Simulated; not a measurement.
# GaSb: moving Ga off its site

GaSb, F-43m, a = 6.118 Å (as given, not relaxed at this level: -0.2 GPa). The program: PBEsol, PAW, 420 eV, Γ-centred 14×14×14 mesh on 2 atoms, Gaussian smearing 0.15 eV; no spin polarisation.

```yaml
crystal:
  lattice:
    - [0.00000, 3.05900, 3.05900]
    - [3.05900, 0.00000, 3.05900]
    - [3.05900, 3.05900, 0.00000]
  atoms:
    - { symbol: Ga, position: [0.00000, 0.00000, 0.00000] }
    - { symbol: Sb, position: [0.75000, 0.75000, 0.75000] }
```

Atom 1 (Ga) moves by x along the unit vector (0.707, 0.707, 0.000), with its periodic images; all else is held. y is the free energy of the cell over the start, F the force along the path summed over the moved atoms. Symmetry makes y even in x.

```
  x (Å) y (meV) F (eV/Å)
-0.1000    39.07      0.78
-0.0500     9.77      0.39
 0.0000     0.00      0.00
 0.0250        ?         ?
 0.0625    15.26     -0.49
 0.0750    21.98     -0.59
 0.0875    29.92     -0.68
```

Q: Fit y = c2 x² + c4 x⁴ to the energies of the other rows, give the force constant, and predict energy and force of the missing row.

A: Least squares on the rows shown. y = 3907.9 x² − 67.752 x⁴. The force constant is 2 c2 = 7.82 eV/Å² (for all images moving together, not for a lone atom). With two atoms in a cubic cell this is the optical mode at Γ (in a metal it hangs on mesh and smearing): ω = 521.5 √(2 c2/μ) = 219 cm⁻¹ for μ = 44.34 u. The force −dy/dx at the missing row is -0.20 eV/Å (computed -0.20). At x = 0.0250 the fit asked for gives 2.44 meV. The run gave 2.44 meV, the same to the digits shown.

Time and hardware: 7 of the runs behind this (PBEsol single point; inputs of 2 atoms) took 5.6 to 92 s of wall time each (median 68 s), on one thread of Arm Neoverse V1 or Intel Xeon 6975P-C (Granite Rapids). Launch command: `dft run input.yaml --threads 1 --pin off --max-ram 2560MiB --backend cpu --events-out ev --progress --plain --runs-dir out`. The hosts were shared, and the program was a development build.
